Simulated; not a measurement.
LiMnO2:

```
Mn O Li
1.0
     1.51112    0.87244    4.88338
    -1.51112    0.87244    4.88338
     0.00000   -1.74489    4.88338
Mn O Li
1 2 1
Cartesian
  0.0000 0.0000 0.0000
  0.0000 0.0000 10.8766
  0.0000 0.0000 3.7736
  0.0000 0.0000 7.3251
```

The cell comes from a database or a generator and needn't be the stable form of this composition.

| Property | Result |
| --- | --- |
| Program | unnamed code |
| Task | single point |
| Functional | PBE |
| Potentials or basis | built-in PAW |
| Cutoff | 420 eV (not typed: the program's choice for these potentials) |
| k mesh | 10 × 10 × 10 |
| Occupations | fermi-dirac, width 0.05 eV |
| Spin | collinear spin, ferromagnetic start |
| Starting moments | [4.0, 0.0, 0.0, 0.0] μB |

On this cell: pressure -5.7 GPa; largest force 0.388 eV/Å; net moment 4.00 μB per cell; site moments Mn +3.39; O +0.07; Li +0.01 μB; band gap on the k mesh none (metal or under the smearing width).

The same run follows on a disturbed copy (atoms moved at random, drawn with an rms of 0.05 Å):

```
CELL_PARAMETERS angstrom
1.51112 0.87244 4.88338
-1.51112 0.87244 4.88338
0.00000 -1.74489 4.88338
ATOMIC_POSITIONS crystal
Mn 0.99886 0.00585 0.99554
O 0.73365 0.73538 0.75713
O 0.25888 0.23428 0.27676
Li 0.50112 0.49404 0.51093
```

Problem. What changes?

Solution. The energy (extrapolated to zero smearing) moves by +3.9 meV/atom; pressure -5.6 GPa; largest force 0.465 eV/Å; net moment 4.00 μB per cell; site moments Mn +3.35; O +0.07; Li +0.01 μB; band gap on the k mesh none (metal or under the smearing width).

Forces on the atoms (eV/Å):
```
Mn   0.168 -0.349  0.030
O   -0.165  0.191 -0.391
O    0.002  0.142  0.435
Li  -0.005  0.016 -0.075
```

Stress tensor (GPa, compression positive):
```
-5.70 -1.36 -0.91
-1.36 -6.89  0.30
-0.91  0.30 -4.35
```

Caveats: a cell with one magnetic atom can't hold antiferromagnetic order, which such compounds often take; semilocal functionals often make such compounds metallic where correlation or magnetic order opens a gap, which also shifts bond lengths.

Of two timed runs behind this (PBE single point; inputs of 4 atoms), the shorter took 9.1 s of wall time and the longer 74 s, on 2 threads of Arm Neoverse V1. Launch command: `dft run input.yaml --threads 2 --pin off --max-ram 5120MiB --backend cpu --events-out ev --progress --plain --runs-dir out`. The hosts were shared, so the times are rough. The program was a development build.
